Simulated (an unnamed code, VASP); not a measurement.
# TiSe2: VASP beside the unnamed code

File INCAR:

```
SYSTEM = TiSe2
ALGO = Normal
EDIFF = 1E-7
ENCUT = 520
GGA = PS
ISIF = 2
ISMEAR = -1
LASPH = .TRUE.
LCHARG = .FALSE.
LREAL = .FALSE.
LWAVE = .FALSE.
NBANDS = 19
NELM = 80
PREC = Accurate
SIGMA = 0.05
```

File KPOINTS:

```
k-points
0
G
  9 9 5
  0 0 0
```

POSCAR

```
TiSe2
1.0
    3.5122677413      0.0000000000      0.0000000000
   -1.7561338707      3.0417130889      0.0000000000
    0.0000000000      0.0000000000      5.9637034838
Se Ti
2 1
Direct
    0.6666666667      0.3333333333      0.7448000000
    0.3333333333      0.6666666667      0.2552000000
    0.0000000000      0.0000000000      0.0000000000
```

input.yaml

```yaml
crystal:
  lattice:
    - [3.5122677413, 0.0, 0.0]
    - [-1.7561338707, 3.0417130889, 0.0]
    - [0.0, 0.0, 5.9637034838]
  atoms:
    - { symbol: Se, position: [0.6666666667, 0.3333333333, 0.7448] }
    - { symbol: Se, position: [0.3333333333, 0.6666666667, 0.2552] }
    - { symbol: Ti, position: [0.0, 0.0, 0.0] }
hamiltonian:
  xc: pbesol
  pseudopotentials: { kind: paw }
kpoints:
  mp_grid: { grid: [9, 9, 5] }
scf:
  occupations: { method: fermi_dirac, width: 0.05 }
output:
  forces: true
  stress: true
  eigenvalues: true
```

Change from the starting cell: volume scaled by 0.98.

Alike in both runs: task single point; functional PBEsol; k mesh 9 × 9 × 5; occupations fermi-dirac, width 0.05 eV; no spin polarisation.

|  | VASP | unnamed code |
| --- | --- | --- |
| version | VASP 6.6.1 | unnamed code |
| potentials or method | VASP PAW PBE potentials, release 64 (Se, Ti_sv) | unnamed-code PAW |
| plane-wave cutoff (eV) | 520 | 420 |
| valence electrons in the cell | 24 | 44 |

```tsv
	VASP	unnamed code	unnamed code less VASP
gap on the k mesh at the Fermi level (eV)	none	none	-
pressure (GPa)	-0.5	-0.7	-0.16
largest component of the traceless stress (GPa)	0.98	0.97	-0.015
rms of the force components (eV/Å)	0.062	0.051	-0.0115
```

Atom by atom the forces differ by 0.011 eV/Å (rms over components). A gap of «none» marks a metal or a gap that the smearing closes. The two sets of potentials don't hold the same shells in valence.

Caveats: this functional lacks dispersion, which binds the layers, so the pressure and a relaxed spacing across them are unreliable; the PAW data sets were made with another functional, which shifts forces and pressure a little (VASP); the PAW data sets come from PBE, with cores solved anew for the run's functional, which leaves a small shift of forces and pressure (unnamed code).

Cost of the runs:

|  | VASP | unnamed code |
| --- | --- | --- |
| wall time | not given | 2.4 s |
| run on | 1 core | 2 threads |
| processor | AMD EPYC 7R43 (Zen 3) | Arm Neoverse V1 |
| launch command | `mpirun -np 1 vasp_std > vasp.out` | `dft run input.yaml --threads 2 --pin off --max-ram 5120MiB --backend cpu --events-out ev --progress --plain --runs-dir out` |

Each run was timed once on a host shared with other jobs, which can slow it. A time includes anything else that the run computed. The unnamed code was a development build.
